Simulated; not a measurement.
**Settings and field gradients in BeH2O2**

Cell: a structure deposited in the COD, atoms as given.

```cif
data_BeH2O2
_symmetry_space_group_name_H-M 'P2_12_12_1'
_symmetry_Int_Tables_number 19
_cell_length_a 4.5328
_cell_length_b 4.6252
_cell_length_c 7.0379
_cell_angle_alpha 90.000
_cell_angle_beta 90.000
_cell_angle_gamma 90.000
loop_
_atom_site_label
_atom_site_type_symbol
_atom_site_symmetry_multiplicity
_atom_site_Wyckoff_symbol
_atom_site_fract_x
_atom_site_fract_y
_atom_site_fract_z
Be Be 4 a 0.0304 0.7073 0.6259
H5 H 4 a 0.2686 0.0958 0.5577
H9 H 4 a 0.3531 0.4372 0.7790
O13 O 4 a 0.1915 0.1059 0.0426
O17 O 4 a 0.1571 0.4218 0.7316
```

One atom of each set is listed.

Reference run. All values are calculated (DFT, PBE, plane waves and PAW, scalar-relativistic, 420 eV cutoff, Γ-centred 5×5×3 k-points, Fermi–Dirac smearing 0.02 eV), not measured.

It gives V_zz (10²¹ V/m²) O13 10.87 (η 0.52), H9 4.60 (η 0.04), among others. Each of these runs changes the input as listed (caps on SCF iterations aside):

A. kpoints.mp_grid.grid: [5, 5, 3] → [6, 6, 4]; scf.occupations.width: 0.02 → 0.05
B. kpoints.mp_grid.grid: [5, 5, 3] → [8, 8, 4]; scf.eigensolver.kind: not typed → davidson; basis.precision: not typed → f64
C. basis.ecutrho_ratio: not typed → 12; total_charge: not typed → 1; kpoints.mp_grid.grid: [5, 5, 3] → [3, 3, 2]

Question: Which of these changes matter for the gradients?

Answer: 

```csv
run,O13 V_zz (η),H9 V_zz (η),"largest change of a gradient tensor, all atoms",note
A,10.87 (0.52),4.60 (0.04),0.00,converged
B,10.87 (0.52),4.60 (0.04),0.00,converged
C,9.00 (0.32),4.62 (0.03),3.20,converged; cell charge +1 on a uniform background; no gap left; mesh coarser than the reference's; odd number of electrons without spin polarisation
```

Run C moves them most, on O13 (V_zz from 10.87 to 9.00).

Run C changes basis.ecutrho_ratio, total_charge, kpoints.mp_grid.grid together, so the table can't tell their shares apart.

On the reference run: The calculated pressure of 6 GPa (PBE) comes largely from the unrelaxed atoms: it is 0.7 GPa once they are relaxed in the same cell. The largest force is 1.3 eV/Å, so the atoms aren't at the calculated equilibrium and relaxing them would move these values.

Cost: 5 timed runs behind this (inputs of 20 atoms) took 8 to 69 s of wall time each (median 28 s), on one thread of Intel Xeon Platinum 8488C (Sapphire Rapids). Launch command: `dft run input.yaml --threads 1 --pin off --max-ram 2560MiB --backend cpu --events-out ev --progress --plain --runs-dir out`. The hosts were shared with other jobs. The program was a development build.
